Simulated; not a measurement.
# CuSe: a trial structure relaxed

Where does CuSe go from the start given, structure listed in a database for this formula (Cmcm, No. 63)?

Method: DFT PBE, scalar-relativistic, plane waves, PAW.

### 1 The structure to begin with

The structure is orthorhombic, space group Cmcm (No. 63). Conventional cell: a = 3.911 Å, b = 7.035 Å, c = 17.081 Å, α = 90.00°, β = 90.00°, γ = 90.00°. Cu (site symmetry m) is surrounded by 4 Se at 2.39 to 2.47 Å. Cu (site symmetry m2m) is surrounded by 3 Se at 2.28 to 2.31 Å. Around Se (site symmetry m2m) lie 5 Cu at 2.28 to 2.47 Å. Se (site symmetry m) is surrounded by 3 Cu at 2.39 to 2.46 Å and 1 Se at 2.40 Å.

Structure file:

```cif
data_structure
_symmetry_space_group_name_H-M 'P 1'
_symmetry_Int_Tables_number 1
_cell_length_a 4.0243
_cell_length_b 4.0243
_cell_length_c 17.0808
_cell_angle_alpha 90.000
_cell_angle_beta 90.000
_cell_angle_gamma 121.861
_cell_volume 234.94
loop_
_atom_site_label
_atom_site_type_symbol
_atom_site_fract_x
_atom_site_fract_y
_atom_site_fract_z
_atom_site_occupancy
Cu1 Cu 0.35309 0.64691 0.11253 1
Cu2 Cu 0.64691 0.35309 0.88747 1
Cu3 Cu 0.64691 0.35309 0.61253 1
Cu4 Cu 0.35309 0.64691 0.38747 1
Cu5 Cu 0.43020 0.56980 0.75000 1
Cu6 Cu 0.56980 0.43020 0.25000 1
Se1 Se 0.75470 0.24530 0.75000 1
Se2 Se 0.24530 0.75470 0.25000 1
Se3 Se 0.98082 0.01918 0.56993 1
Se4 Se 0.01918 0.98082 0.06993 1
Se5 Se 0.98082 0.01918 0.93007 1
Se6 Se 0.01918 0.98082 0.43007 1
```

### 2 Quick check of gap, pressure and forces

File input.yaml:

```yaml
crystal:
  lattice:
    - [1.955290585, -3.51733796, 0.0]
    - [1.955290585, 3.51733796, 0.0]
    - [0.0, 0.0, 17.08084857]
  atoms:
    - { symbol: Cu, position: [0.35309205, 0.64690795, 0.11252552], spin: 1.0 }
    - { symbol: Cu, position: [0.64690795, 0.35309205, 0.88747448], spin: 1.0 }
    - { symbol: Cu, position: [0.64690795, 0.35309205, 0.61252552], spin: 1.0 }
    - { symbol: Cu, position: [0.35309205, 0.64690795, 0.38747448], spin: 1.0 }
    - { symbol: Cu, position: [0.43020077, 0.56979924, 0.75], spin: 1.0 }
    - { symbol: Cu, position: [0.56979924, 0.43020076, 0.25], spin: 1.0 }
    - { symbol: Se, position: [0.75469644, 0.24530356, 0.75] }
    - { symbol: Se, position: [0.24530356, 0.75469644, 0.25] }
    - { symbol: Se, position: [0.9808185, 0.0191815, 0.56993135] }
    - { symbol: Se, position: [0.0191815, 0.9808185, 0.06993135] }
    - { symbol: Se, position: [0.9808185, 0.0191815, 0.93006865] }
    - { symbol: Se, position: [0.0191815, 0.9808185, 0.43006865] }
basis:
  ecutwfc: 420
kpoints:
  mp_grid: { grid: [6, 6, 1] }
hamiltonian:
  xc: pbe
scf:
  occupations: { method: gaussian, width: 0.1 }
  lower_state_search: "off"
output:
  forces: true
  stress: true
  eigenvalues: true
  populations: true
magnetization:
  spin_polarized: true
```

Started as:

```sh
dft run input.yaml --threads 4 --pin off --max-ram 8192MiB --backend cpu --events-out ev --progress --plain --runs-dir out
```

Log, cut to the lines that bear on the results:

```text
Warning: RAYON_NUM_THREADS=4 ignored (pool sized by the plan → 4); use --threads N
[...]
Pseudopotentials: kind: paw
Pseudopotential: Cu, paw, valence charge 19, recommended cutoff 420 eV (normal), Cu.paw
Pseudopotential: Se, paw, valence charge 16, recommended cutoff 420 eV (normal), Se.paw
Functional definition: PBE
[...]
Crystal: 12 atoms, lattice volume = 234.944 Å³
Basis set: ecut = 420 eV, 4637 PW (Γ), exchange–correlation on 54×54×240 points (8 copies of the dense FFT grid, shifted against one another)
Bands: 130, of which v1, the nominal top of the filled ones, is band 105 counted from 1 (104 counted from 0)
Symmetry: 8 space group operations
Space group: Cmcm (ITA 63), of the structure as read, at distance tolerance 6.2e-5 Å
Magnetic group: BNS 63.457 (UNI 555), of the structure as read, at distance tolerance 6.2e-5 Å
k-points: 13 of 36
[...]
Starting moments: Σ|m| = 6 μB on 6 of 12 sites
[...]
SCF iter   1: F=—  HF=-72571.421092 eV  |F-HF|=—  |Δ(HF+E_count)|=         —  Δρ=1.25e-1 (↑1.25e-1 ↓3.27e-2)  dr2=4.10e1  dr2_m=5.23e0  M=1.653 μB ∫|m|=2.330 μB  β_m=0.30  ethr=3.10e-3  ⟨swp⟩=5.2  Hψ=11511  notcnv=0  defer=51
[...]
spin=Collinear: Kerker preconditioning applied to the charge; magnetization (m = ρ↑ − ρ↓) channel mixes plain (no charge-response kernel on spin).
[...]
spin-set hold released at iteration 6 (site moments contracting): the magnetisation degrees of freedom join the quasi-Newton model from the next iteration; the mixer history was flushed
[...]
WARN: the starting moments were not kept: the SCF closed with an absolute magnetisation of 2.8e-5 μB, where they sum to 6 μB in size (6 sites). That is at most 0.1 of that sum. Measured as dr2_m measures the in/out step, that magnetisation stands 7.9e-11 eV from none, at or under the [...]
SCF converged after 21 iterations
Magnetization: 0.0000 μB (105.0000 up, 105.0000 down)
Absolute magnetization: 0.0000 μB (∫|ρ↑−ρ↓|, with the PAW one-centre terms)
Spin contamination: 0.0000 ħ² per cell (⟨S²⟩ above its minimum at these occupations)
[...]
Free energy (F): -72566.992671 eV
[...]
E sigma→0 (E₀):  -72566.979876 eV
Entropy (-TS):   -0.025590 eV (-2.133 meV/atom)
Fermi energy:    9.806281 eV
[...]
--- Forces (eV/Å), atoms counted from 1 ---
  atom   1  Cu    -0.00000000     0.02701176     0.00008807
  atom   2  Cu    -0.00000000    -0.02701176    -0.00008807
  atom   3  Cu    -0.00000000    -0.02701176     0.00008807
  atom   4  Cu    -0.00000000     0.02701176    -0.00008807
  atom   5  Cu     0.00000000     0.09848337     0.00000000
  atom   6  Cu     0.00000000    -0.09848337     0.00000000
  atom   7  Se     0.00000000    -0.10027106     0.00000000
  atom   8  Se     0.00000000     0.10027106     0.00000000
[...]
--- Stress (GPa, compression-positive) ---
        2.430783       0.000000       0.000000
        0.000000       2.567877       0.000000
        0.000000       0.000000       2.229210
  P = ⅓ Tr σ = 2.4093 GPa (24.093 kbar)
--- Band table (eV; the first three rows and the last of 26) ---
[...]
--- Löwdin populations: 12 sites ---
  site symbol       q [e]    m [muB]
     0     Cu     18.4019     0.0000
     1     Cu     18.4019     0.0000
     2     Cu     18.4019     0.0000
     3     Cu     18.4019     0.0000
     4     Cu     18.4282     0.0000
     5     Cu     18.4282     0.0000
     6     Se     16.6386     0.0000
     7     Se     16.6386     0.0000
     8     Se     16.3012     0.0000
     9     Se     16.3012     0.0000
    10     Se     16.3012     0.0000
    11     Se     16.3012     0.0000
  spilling = 0.005021 (of n_electrons = 210.000000)
```

Wall time 26 s (4 threads of Arm Neoverse V2, shared host); peak memory 1.2 GiB.

By site:

| atom | Löwdin electrons |
| --- | --- |
| Cu1 | 18.40 |
| Cu2 | 18.40 |
| Cu3 | 18.40 |
| Cu4 | 18.40 |
| Cu5 | 18.43 |
| Cu6 | 18.43 |
| Se7 | 16.64 |
| Se8 | 16.64 |
| Se9 | 16.30 |
| Se10 | 16.30 |
| Se11 | 16.30 |
| Se12 | 16.30 |

The Löwdin counts miss 1.05 of the 210 electrons, which the atomic orbitals do not span, so they are no charges.

Read-out: pressure 2.4 GPa, largest force 0.12 eV/Å, gap on this mesh none (metal). The gap decides the next run's mesh: 12×12×4 points.

### 3 Full relaxation

File input.yaml:

```yaml
crystal:
  lattice:
    - [1.955290585, -3.51733796, 0.0]
    - [1.955290585, 3.51733796, 0.0]
    - [0.0, 0.0, 17.08084857]
  atoms:
    - { symbol: Cu, position: [0.35309205, 0.64690795, 0.11252552] }
    - { symbol: Cu, position: [0.64690795, 0.35309205, 0.88747448] }
    - { symbol: Cu, position: [0.64690795, 0.35309205, 0.61252552] }
    - { symbol: Cu, position: [0.35309205, 0.64690795, 0.38747448] }
    - { symbol: Cu, position: [0.43020077, 0.56979924, 0.75] }
    - { symbol: Cu, position: [0.56979924, 0.43020076, 0.25] }
    - { symbol: Se, position: [0.75469644, 0.24530356, 0.75] }
    - { symbol: Se, position: [0.24530356, 0.75469644, 0.25] }
    - { symbol: Se, position: [0.9808185, 0.0191815, 0.56993135] }
    - { symbol: Se, position: [0.0191815, 0.9808185, 0.06993135] }
    - { symbol: Se, position: [0.9808185, 0.0191815, 0.93006865] }
    - { symbol: Se, position: [0.0191815, 0.9808185, 0.43006865] }
basis:
  ecutwfc: 420
kpoints:
  mp_grid: { grid: [12, 12, 4] }
hamiltonian:
  xc: pbe
scf:
  occupations: { method: gaussian, width: 0.1 }
output:
  forces: true
  stress: true
  eigenvalues: true
relax:
  adjacent_minimum: "off"
  f_tol: 0.01
  max_steps: 80
  cell: { stress_tol: 0.05 }
```

Started as:

```sh
dft run input.yaml --threads 4 --pin off --max-ram 8192MiB --backend cpu --events-out ev --progress --plain --runs-dir out
```

Log:

```text
Warning: RAYON_NUM_THREADS=4 ignored (pool sized by the plan → 4); use --threads N
Engine: dft, aarch64-unknown-linux-gnu
[... 4 set-up lines as earlier in the session ...]
  parameter kappa = 0.804
  parameter beta = 0.06672455060314922
  exchange = pbe_x(kappa = kappa, mu = beta*pi^2/3)
  correlation = pbe_c(beta = beta)
Crystal: 12 atoms, lattice volume = 234.944 Å³
Basis set: ecut = 420 eV, 4637 PW (Γ), exchange–correlation on 54×54×240 points (8 copies of the dense FFT grid, shifted against one another)
Bands: 126, of which v1, the nominal top of the filled ones, is band 105 counted from 1 (104 counted from 0)
[... 2 set-up lines as earlier in the session ...]
k-points: 129 of 576
Non-local potential: Cu, projectors of the file, l = 0: 3, l = 1: 2, l = 2: 3, l = 3: 1
Non-local potential: Se, projectors of the file, l = 0: 2, l = 1: 2, l = 2: 3, l = 3: 1
PAW form: soft (Blöchl's): semilocal exchange-correlation on the pseudo side does not see the compensation charge
PAW one-centre angular grid: Cu, 590 points (default); XC on 64 Gauss nodes
PAW one-centre angular grid: Se, 590 points (default); XC on 64 Gauss nodes
Initial density: superposition of atomic densities (neutral atoms: chi_scale 0, normalization atom), corrected by the library's trained network
Initial wavefunctions: pseudopotential atomic-orbital guess
Functional: x = pbe(κ = 0.804, μ = 0.2195149727645171), c = pbe(β = 0.06672455060314922)
SCF iter   1: F=—  HF=-72567.051472 eV  |F-HF|=—  |Δ(HF+E_count)|=         —  Δρ=5.56e-3  dr2=1.42e-1  ethr=1.77e-3  ⟨swp⟩=5.1  Hψ=55720  notcnv=0  defer=545
preconditioner: auto → LDOS  [metal: Δε(μ)=0.011 eV  Ē_g=9.377 eV  σ=0.100 eV  W_gap=0.06  n_scr=80 (ndim 8)  ℏωp=24.5 eV  f_vac=0.116  D(μ)=4.19/eV (n_scr^D=10)  β→1.0]
SCF iter   2: F=—  HF=-72567.037269 eV  |F-HF|=—  |Δ(HF+E_count)|=   1.42e-2  Δρ=1.73e-3  dr2=6.03e-3  ethr=6.77e-5  ⟨swp⟩=1.1  Hψ=18716  notcnv=0  defer=1244
SCF iter   3: F=—  HF=-72567.038437 eV  |F-HF|=—  |Δ(HF+E_count)|=   1.17e-3  Δρ=1.93e-3  dr2=7.90e-3  ethr=2.87e-6  ⟨swp⟩=2.0  Hψ=27793  notcnv=0  defer=1244
SCF iter   4: F=—  HF=-72567.037065 eV  |F-HF|=—  |Δ(HF+E_count)|=   1.37e-3  Δρ=4.72e-4  dr2=3.06e-4  ethr=2.87e-6  ⟨swp⟩=2.0  Hψ=20358  notcnv=0  defer=1244
SCF iter   5: F=—  HF=-72567.037017 eV  |F-HF|=—  |Δ(HF+E_count)|=   4.81e-5  Δρ=1.56e-4  dr2=5.08e-5  ethr=1.46e-7  ⟨swp⟩=2.1  Hψ=20387  notcnv=0  defer=1244
SCF iter   6: F=—  HF=-72567.037082 eV  |F-HF|=—  |Δ(HF+E_count)|=   6.57e-5  Δρ=3.61e-5  dr2=2.31e-6  ethr=2.42e-8  ⟨swp⟩=2.0  Hψ=26555  notcnv=0  defer=1244
SCF iter   7: F=—  HF=-72567.037083 eV  |F-HF|=—  |Δ(HF+E_count)|=   2.53e-7  Δρ=1.12e-5  dr2=2.52e-7  ethr=1.10e-9  ⟨swp⟩=2.0  Hψ=20279  notcnv=0  defer=1244
SCF iter   8: F=-72567.037083 eV  HF=-72567.037083 eV  |F-HF|=8.15e-8  |Δ(HF+E_count)|=   4.85e-8  Δρ=6.85e-6  dr2=8.17e-8  ethr=4.76e-11  ⟨swp⟩=9.2  Hψ=79202  notcnv=0
SCF 1 converged in 8 iterations: F = -72567.037083 eV  dr2 = 8.17e-8
relax step   1: F+E_penalty+E_count = -72567.03708256 eV  Δ(F+E_penalty+E_count) = +0.000e0 eV  max|allowed force component| = 1.714e-1 eV/Å  Δτ_max = 0.0000 Å  P = +2.401 GPa  Ω = 234.944 Å³  (8 SCF iters, dr2 threshold 1.00e-7 eV, accepted)
[... 13 lines left out ...]
relax step   2: F+E_penalty+E_count = -72567.08979361 eV  Δ(F+E_penalty+E_count) = -5.271e-2 eV  max|allowed force component| = 5.527e-2 eV/Å  Δτ_max = 0.0229 Å  P = +0.671 GPa  Ω = 240.377 Å³  energy of the carried Pulay correction = -1.522e-3 eV  (6 SCF iters, dr2 threshold 1.20e-6 eV, accepted)
[... 11 lines left out ...]
relax step   3: F+E_penalty+E_count = -72567.09619707 eV  Δ(F+E_penalty+E_count) = -6.403e-3 eV  max|allowed force component| = 2.053e-2 eV/Å  Δτ_max = 0.0146 Å  P = +0.025 GPa  Ω = 242.559 Å³  energy of the carried Pulay correction = -2.124e-3 eV  (6 SCF iters, dr2 threshold 1.20e-6 eV, accepted)
[... 12 lines left out ...]
relax step   4: F+E_penalty+E_count = -72567.09657363 eV  Δ(F+E_penalty+E_count) = -3.766e-4 eV  max|allowed force component| = 1.167e-2 eV/Å  Δτ_max = 0.0038 Å  P = -0.034 GPa  Ω = 242.804 Å³  energy of the carried Pulay correction = -2.191e-3 eV  (7 SCF iters, dr2 threshold 2.63e-8 eV, accepted)
[... 11 lines left out ...]
relax step   5: F+E_penalty+E_count = -72567.09689160 eV  Δ(F+E_penalty+E_count) = -3.180e-4 eV  max|allowed force component| = 1.507e-3 eV/Å  Δτ_max = 0.0082 Å  P = +0.004 GPa  Ω = 242.737 Å³  energy of the carried Pulay correction = -2.172e-3 eV  (7 SCF iters, dr2 threshold 1.91e-8 eV, accepted)
[... 14 lines left out ...]
relax step   6: F+E_penalty+E_count = -72567.09887690 eV  Δ(F+E_penalty+E_count) = -1.985e-3 eV  max|allowed force component| = 1.530e-3 eV/Å  Δτ_max = 0.0000 Å  P = -0.004 GPa  Ω = 242.737 Å³  stress off target by 8.43e-3 GPa  SCF on the basis re-selected at this cell (its energy is not comparable with the rows above)  (9 SCF iters)
basis re-selected at this cell: Δ(F+E_penalty+E_count) = -1.985e-3 eV, ΔP = -0.008 GPa vs the last step (what re-selecting the basis moved, of the pressure what is left beyond the Pulay correction that the steps carried, after the strain that the cell walked since its last selection, with what the two solves' SCF thresholds leave and, on support functions, any second-order correction that the steps lacked; it is no measure of the basis error at this ecutwfc). The dense FFT grid was sized anew with the basis: this SCF ran on 30×30×120 points, the steps before it on 27×27×120, so part of this shift can come from that change (see relax.cell in the input reference). This SCF's stress stands 8.43e-3 GPa from its target on what of the cell is left free (relax.cell.stress_tol is 5.00e-2 GPa) and its largest allowed force component is 1.53e-3 eV/Å (relax.f_tol is 1.00e-2 eV/Å): within both
SCF converged after 9 iterations
Free energy (F): -72567.098877 eV
Harris-Foulkes:  -72567.098877 eV  (|F-HF|=4.37e-11)
Internal energy: -72567.076660 eV  (E = F + TS)
E sigma→0 (E₀):  -72567.087769 eV
Entropy (-TS):   -0.022217 eV (-1.851 meV/atom)
Fermi energy:    9.338079 eV
--- Per-component energies (eV) ---
  E_band       = -5152.594166
  E_kinetic    = 2504.453921
  E_local      = -46244.009782  (includes V_loc(G=0)·N_el)
  E_nonlocal   = -1193.884101
  E_hartree    = 21255.529495
  E_xc         = -1153.632794
  E_vxc        = -1270.727989  (∫ρ·V_xc dr)
  E_paw        = -21479.223632  (= ΣΔE_a)
  E_vpaw       = -1459.483093  (= ΣTr[D̂ρ^β])
  E_aug_tail   = -0.001777  (compensation charges beyond the density's cutoff)
  E_ewald      = -26256.307992
  E_smearing   = -0.022217  (= −TS)
  E_closure    = -0.000000  (closes the sum)
  Σ components = -72567.098877   (vs F -72567.098877, Δ=0.00e0)
--- Forces (eV/Å), atoms counted from 1 ---
  atom   1  Cu     0.00000000     0.00006165    -0.00117096
  atom   2  Cu     0.00000000    -0.00006165     0.00117096
  atom   3  Cu     0.00000000    -0.00006165    -0.00117096
  atom   4  Cu     0.00000000     0.00006165     0.00117096
  atom   5  Cu     0.00000000     0.00052799     0.00000000
  atom   6  Cu     0.00000000    -0.00052799     0.00000000
  atom   7  Se     0.00000000     0.00152987     0.00000000
  atom   8  Se     0.00000000    -0.00152987     0.00000000
  atom   9  Se     0.00000000    -0.00022556    -0.00036101
  atom  10  Se     0.00000000     0.00022556    -0.00036101
  atom  11  Se     0.00000000    -0.00022556     0.00036101
  atom  12  Se     0.00000000     0.00022556     0.00036101
  max |Σ_I F_I| component: 2.78e-17 eV/Å
--- Stress (GPa, compression-positive) ---
       -0.008432       0.000000       0.000000
        0.000000      -0.002360       0.000000
        0.000000       0.000000      -0.000586
  P = ⅓ Tr σ = -0.0038 GPa (-0.038 kbar)
--- Band table (eV; the first three rows and the last of 129) ---
  k-point 0: bands = ["-102.6904", "-102.6904", "-102.6220", "-102.6220", "-102.6220", "-102.6220", "-60.1704", "-60.1704", "-60.1084", "-60.1084", "-60.0404", "-60.0404", "-60.0403", "-60.0403", "-60.0173", "-60.0173", "-60.0173", "-60.0173", "-59.9781", "-59.9781", "-59.9772", "-59.9772", "-59.9624", "-59.9624", "-38.8729", "-38.8729", "-38.8127", "-38.8127", "-38.8011", "-38.8011", "-38.7928", "-38.7928", "-38.7833", "-38.7833", "-38.7753", "-38.7753", "-38.6384", "-38.6384", "-38.6369", "-38.6369", "-38.6368", "-38.6368", "-38.6352", "-38.6352", "-38.3867", "-38.3867", "-38.3804", "-38.3804", "-38.3757", "-38.3757", "-38.3691", "-38.3691", "-38.3653", "-38.3653", "-5.3398", "-5.2748", "-4.4514", "-4.2511", "-3.2182", "-3.0319", "3.3870", "4.0202", "4.8213", "5.0353", "5.0964", "5.1942", "5.2257", "5.4905", "5.5091", "5.5235", "5.5624", "5.5718", "5.9643", "5.9766", "5.9864", "6.0126", "6.8679", "6.8763", "6.9450", "7.0612", "7.1233", "7.1284", "7.1809", "7.1955", "7.2442", "7.2449", "7.2450", "7.2590", "7.3464", "7.3606", "7.4319", "7.4596", "7.8534", "8.7572", "8.8842", "8.9777", "9.0398", "9.0663", "9.5806", "9.5878", "9.9021", "9.9488", "10.0070", "10.0462", "10.0870", "10.1580", "10.2572", "11.1654", "11.4240", "11.6848", "11.8380", "12.2089", "12.9177", "13.3134", "14.8966", "14.9514", "15.3165", "15.3964", "15.4195", "15.5176", "15.6928", "15.7592", "16.2696", "16.4202", "16.4799", "16.8646"]
[... 3 lines left out ...]
--- Relaxed structure (5 steps of the walk, 5 accepted, 1 SCFs on fresh bases) ---
  F+E_penalty+E_count = -72567.09887690 eV   max|allowed force component| = 1.530e-3 eV/Å   (the final SCF, on the basis selected at the relaxed cell)
  cell:  # Å, volume = 242.7365 Å³
    - [1.9840966059457537, -3.540716578658658, 0.0]
    - [1.9840966059457537, 3.540716578658658, 0.0]
    - [0.0, 0.0, 17.276317461796122]
  atoms:
    - { symbol: Cu, position: [0.34741509566389306, 0.6525849043361069, 0.11177201303852022] }
    - { symbol: Cu, position: [0.6525849043361069, 0.34741509566389306, 0.8882279869614798] }
    - { symbol: Cu, position: [0.6525849043361069, 0.34741509566389306, 0.6117720130385204] }
    - { symbol: Cu, position: [0.34741509566389306, 0.6525849043361069, 0.3882279869614798] }
    - { symbol: Cu, position: [0.4312822054390799, 0.5687177945609203, 0.75] }
    - { symbol: Cu, position: [0.5687177945609202, 0.4312822054390798, 0.25] }
    - { symbol: Se, position: [0.757659685551507, 0.2423403144484933, 0.75] }
    - { symbol: Se, position: [0.2423403144484933, 0.757659685551507, 0.25] }
    - { symbol: Se, position: [0.9855353121834572, 0.014464687816542754, 0.5703343512337689] }
    - { symbol: Se, position: [0.014464687816542754, 0.9855353121834572, 0.070334351233769] }
    - { symbol: Se, position: [0.9855353121834572, 0.014464687816542754, 0.9296656487662311] }
    - { symbol: Se, position: [0.014464687816542754, 0.9855353121834572, 0.42966564876623103] }
```

It took 5.7 min on 4 threads of Arm Neoverse V2, shared host; peak memory 2.7 GiB.

The steps of the relaxation:

```
step  energy from step 1 (eV/cell)  largest force component (eV/Å)  pressure (GPa)  volume (Å³)
   1                        0.0000                          0.1714            2.40       234.94
   2                       -0.0527                          0.0553            0.67       240.38
   3                       -0.0591                          0.0205            0.02       242.56
   4                       -0.0595                          0.0117           -0.03       242.80
   5                       -0.0598                          0.0015            0.00       242.74
   6                       -0.0618                          0.0015            0.00       242.74
```

Step 1 is the start. Step 6 repeats the geometry before it on a plane-wave basis chosen anew for that cell, so its energy need not be comparable with the rows above.

Lengths and angles in the start's conventional setting:

|  | before | after | change |
| --- | --- | --- | --- |
| a (Å) | 3.911 | 3.968 | +1.5 % |
| b (Å) | 7.035 | 7.081 | +0.7 % |
| c (Å) | 17.081 | 17.276 | +1.1 % |
| volume (Å³/atom) | 19.58 | 20.23 | +3.3 % |
| shortest distance (Å) | 2.283 | 2.311 | +1.2 % |
| space group (0.01 Å) | Cmcm | Cmcm | same |

The run keeps the 8 symmetry operations of the start, so it could not have lowered the symmetry.

### 4 Results

Formation energies count from the elements, computed with the same settings in runs not shown here.

```
                          quantity                                                                       value
               cell (conventional)  a = 3.968 Å, b = 7.081 Å, c = 17.276 Å, α = 90.00°, β = 90.00°, γ = 90.00°
                       space group                                                               Cmcm (No. 63)
                            volume                                                               20.23 Å³/atom
                   gap on the mesh                                                                none (metal)
formation energy from the elements                                                              -0.130 eV/atom
```

**Reading.** The space group stayed Cmcm, and from the first guess the volume went from 19.58 to 20.23 Å³/atom. With -0.13 eV/atom it lies under the elements, which doesn't yet make it stable against other compounds of them.
